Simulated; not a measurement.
# Candidates for a gate dielectric

Plane-wave DFT, PBEsol, scalar-relativistic PAW potentials, cutoff 420 eV, no spin-orbit coupling; no spin polarisation. Relaxed crystals; ε∞, Born charges and zone-centre modes by linear response, the static permittivity ε0 as ε∞ plus the sum over polar modes (harmonic, 0 K, means of the diagonal; stability checked at Γ only), gaps on the k mesh. A strong mode gives over 5 % of ε0 − ε∞. A star marks a structure that wasn't matched here to a measured phase, so it may never have been made and needn't be stable; unstarred phases aren't always the most stable ones.

```csv
crystal,k mesh,gap (eV),ε∞,largest Born charge (e),lowest strong polar mode (cm⁻¹),ε0
Al₂O₃ (R-3c),6×6×6,6.03,3.28,2.97,383,10.4
Al₃GaN₄ (Pm)*,6×8×4,3.48,4.86,2.64,577,9.1
YOF (R-3m),6×6×6,4.96,3.48,3.69,227,13.0
CaF₂ (Fm-3m),8×8×8,7.25,2.32,2.38,249,8.1
```

The lattice part ε0 − ε∞ is a sum over polar modes of terms that go as (mode charge)²/(Mω² V), with M the moving mass and V the cell volume. Mω² is the mode's spring constant, so weak springs, large Born charges and dense packing raise it. It is largest in YOF (R-3m) (9.5), which also has the lowest strong polar mode.

Question: How thick may each film be at an equivalent oxide thickness of 1 nm, and which holds back direct tunnelling best?

Answer: A film of permittivity κ = ε0 and thickness t has the capacitance of SiO₂ (κ = 3.9) of thickness t × 3.9/κ, so t = κ/3.9 nm: Al₂O₃ (R-3c) 2.7 nm, Al₃GaN₄ (Pm)* 2.3 nm, YOF (R-3m) 3.3 nm, CaF₂ (Fm-3m) 2.1 nm. The tunnelling current falls as exp(−2t√(2m*Φ)/ħ), so at fixed capacitance the exponent goes as κ√(m*Φ). Band offsets and tunnelling masses weren't computed; with a barrier in proportion to the gap and equal masses the measure is κ√E_g: YOF (R-3m) 29, Al₂O₃ (R-3c) 26, CaF₂ (Fm-3m) 22, Al₃GaN₄ (Pm)* 17. By it YOF (R-3m) leads, with the highest κ too. A real choice also needs offsets of over 1 eV to both bands of the channel, stability against it, and few traps; Kohn–Sham gaps are too small and ε∞ somewhat too large, and films are often amorphous or of another phase.

Cost: about 32 core-minutes for the runs cited, on Intel Xeon Platinum 8488C (Sapphire Rapids), AMD EPYC 7R43 (Zen 3), Arm Neoverse V1 (shared hosts).